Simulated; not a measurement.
**Sc as a substitutional atom in several crystals**

Calculated with a plane-wave PAW code (scalar-relativistic, PAW set soft_2), not measured. Atoms are relaxed in small periodic supercells at the host's cell. Formation energies are those of the neutral defect, with atoms from and to the elements' standard states and no corrections; they are left out where an element with a U changes, an open 4f shell is known to end too high at times, atoms moved far or the cell holds a carrier in a band. Distances are those to the atoms of the nearest element, out to 1.25 times the shortest (mean and range); atoms of other elements can lie among them. They are left out where the atom moved off its site or the cell is too small to hold the shell. Moments under 0.05 μB aren't shown.

```csv
host,gap of the host (eV),method,host atoms,formation energy (eV),moment on the added atom (μB),"nearest element, host → defect (Å)",notes
"Ga2O3 (group 12), on Ga",2.0,PBE,40,-4.09,–,6 O: 2.03 (1.97 to 2.11) → 2.11 (2.04 to 2.19),c
"GaN (group 186), on Ga",1.9,PBEsol,36,-1.80,–,4 N: 1.95 → 2.05 (2.04 to 2.06),a
"SrTiO3 (group 221), on Ti",1.9,PBEsol,35,–,–,6 O: 1.95 → 2.02,a b d e
"GaN (group 186), on Ga",1.7,PBE,36,-1.93,–,4 N: 1.97 → 2.06 (2.06 to 2.08),a
"GaP (group 216), on Ga",1.6,PBE,54,-0.50,–,4 P: 2.38 → 2.51,a
"GaP (group 216), on Ga",1.5,PBEsol,32,-0.35,–,4 P: 2.35 → 2.50,a
"SiC (group 216), on Si",1.4,PBE,32,–,0.08,4 C: 1.90 → 2.12,a d
"SiC (group 216), on Si",1.2,PBEsol,32,–,0.08,4 C: 1.89 → 2.10,a d
```

Notes: a, atoms kept the symmetry of the start, so a distorted state could lie lower; b, the moment set at the start was not kept; c, one start alone; d, the neutral cell holds a carrier in a band of the host; e, the odd electron ends without a moment, so a state with one unpaired electron may lie lower.

Among the PBE rows the formation energy rises in the order Ga2O3 (group 12), on Ga (-4.09), GaN (group 186), on Ga (-1.93), GaP (group 216), on Ga (-0.50).

Caveats: small cells.

Timing: 37 of the runs behind this needed 0.99 to 80 s of wall time each (median 4.6 s), on 8 threads of various Arm Neoverse processors. For example: PBEsol cell relaxation (4 runs, 2 to 5 atoms), 1.7 to 4.1 s each; PBE phonon run, 3.4 s; PBEsol single point (4 runs, 32 to 36 atoms), 2.8 to 5.2 s each; PBE single point (4 runs, 32 to 54 atoms), 1.9 to 14 s each; PBEsol relaxation (5 runs, 32 to 36 atoms), 12 to 80 s each; PBE relaxation (5 runs, 32 to 54 atoms), 7.3 to 68 s each. This isn't a like-for-like benchmark. The machines were shared, and the program was a development build.
